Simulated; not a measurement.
# CoSi: checking an input

The cell (8 atoms) is CoSi as an experimental structure (space group P2_13). The computed pressure is over 10 GPa in size, so the cell is far from the computed equilibrium volume. Source: COD entry 1010036, which need not be the ambient phase.

Computed with DFT, LDA, PAW, plane waves, scalar-relativistic.

```yaml
crystal:
  lattice:
    - [4.438, 0.0, 0.0]
    - [0.0, 4.438, 0.0]
    - [0.0, 0.0, 4.438]
  atoms:
    - { symbol: Co, position: [0.14, 0.14, 0.14], spin: 3.0 }
    - { symbol: Co, position: [0.36, 0.86, 0.64], spin: 3.0 }
    - { symbol: Co, position: [0.64, 0.36, 0.86], spin: 3.0 }
    - { symbol: Co, position: [0.86, 0.64, 0.36], spin: 3.0 }
    - { symbol: Si, position: [0.843, 0.843, 0.843] }
    - { symbol: Si, position: [0.657, 0.157, 0.343] }
    - { symbol: Si, position: [0.343, 0.657, 0.157] }
    - { symbol: Si, position: [0.157, 0.343, 0.657] }
magnetization:
  spin_polarized: true
hamiltonian:
  xc: lda
  pseudopotentials: { kind: paw }
basis:
  ecutwfc: 420
kpoints:
  mp_grid: { grid: [5, 5, 5] }
scf:
  occupations: { method: fermi_dirac, width: 0.05 }
  lower_state_search: "off"
  n_extra_bands: 1
  max_iter: 100
output:
  forces: true
  stress: true
```

Only one magnetic start was run, with no search, so the state need not be the lowest.

Command:
```sh
dft run input.yaml --threads 2 --pin off --max-ram 5120MiB --backend cpu --events-out ev --progress --plain --runs-dir out
```

Machine: 2 threads of Arm Neoverse V1, with other jobs on the host.

Task: Does the program run this input?

Result: No, it refuses it: inconsistent input (scf.n_extra_bands): n_bands = 43 cannot host the net starting moment |Σ_I m_I| = 12.0000 μB: with N_el = 84 the majority spin channel must hold (N_el + |M|)/2 = 48.0000 electrons at no more than one per band — at least 48 bands (43 bands cap the reachable moment at 2·n_bands − N_el = 2.0000 μB) [...]

Task: What has to change?

Result: The setting at fault is “1 band beyond the filled ones”: with Fermi–Dirac smearing of 0.05 eV and the automatic number of bands the same cell converges in 13 iterations, non-magnetic, no gap on the k-mesh. Changes that cure it: 12 bands beyond the filled ones (13 iterations).
